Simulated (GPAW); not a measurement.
Runs of GPAW 26.7.0 on AlRh. Symmetry: Pm-3m, No. 221, cubic system. Conventional cell: a = 2.977 Å, b = 2.977 Å, c = 2.977 Å, α = 90.00°, β = 90.00°, γ = 90.00°. Around Rh (site symmetry m-3m) lie 8 Al at 2.58 Å. Al (site symmetry m-3m) is surrounded by 8 Rh at 2.58 Å. The cell comes from a database or a generator and needn't be the stable form of this composition.

```tsv
task	level	potentials or basis	cell	optimizer	fmax	max steps	convergence	band path	gap on the mesh (eV)	pressure (GPa)	relaxed volume (Å³/atom)
relaxation of cell and atoms	PBEsol+D3(BJ)	PAW data sets generated in the run's folder for this functional, pw	relaxed	BFGS	0.02 eV/Å	60	density=1e-05 forces=0.0001	-	none	0.1	12.85
band structure	r2SCAN	GPAW PAW data sets (gpaw-data 1.2.1), pw	as given	-	-	-	-	GXMGRX,MR	-	2.6	-
band structure	BLYP	PAW data sets generated in the run's folder for this functional, pw	as given	-	-	-	-	GXMGRX,MR	-	(a)	-
band structure	RPBE	the program's PAW data sets (release 1.2.1) made for this functional, pw	as given	-	-	-	-	GXMGRX,MR	-	10.5	-
band structure	PBEsol	PAW data sets generated in the run's folder for this functional, pw	as given	-	-	-	-	GXMGRX,MR	-	0.7	-
relaxation of the atoms	PBE	GPAW PAW data sets (gpaw-data 1.2.1), pw	atoms relaxed	BFGS	0.02 eV/Å	60	density=1e-05 forces=0.0001	-	none	-	-
relaxation of cell and atoms	PBEsol	PAW data sets generated in the run's folder for this functional, pw	relaxed	BFGS	0.02 eV/Å	60	density=1e-05 forces=0.0001	-	none	0.0	13.24
band structure	PBE	GPAW PAW data sets (gpaw-data 1.2.1), pw	as given	-	-	-	-	GXMGRX,MR	-	(b)	-
```

Alike in all rows: no spin polarisation; k mesh 9 × 9 × 9; cutoff (eV) 600; smearing fermi-dirac 0.05 eV.

Question: Estimate the missing entries.

Answer: (a) 12.8; (b) 6.7.

Caveats: the real-space grid changes only in steps as the cell moves (some runs); pairwise dispersion overbinds metals, which lowers pressure and volume (some runs); the PAW data sets were made with another functional, which shifts forces and pressure a little (some runs); the density grid can change from cell to cell, which puts small steps into energies and stress (some runs); the relaxation stopped at its first step, so nothing moved (some runs).

A k mesh can miss the band edges, and the runs leave out spin-orbit coupling on Rh.

A gap of «none» marks a metal or a gap under the smearing width.

Timing: 8 timed runs behind this (inputs of 2 atoms) took 15 to 94 s of wall time each (median 40 s), on one thread of Arm Neoverse V1. Among them: PBE relaxation, 15 s; RPBE band structure, 38 s; PBEsol band structure, 39 s; PBEsol cell relaxation, 41 s; BLYP band structure, 51 s; r2SCAN band structure, 94 s. This isn't a like-for-like benchmark. The hosts were shared with other jobs, which can slow a run.
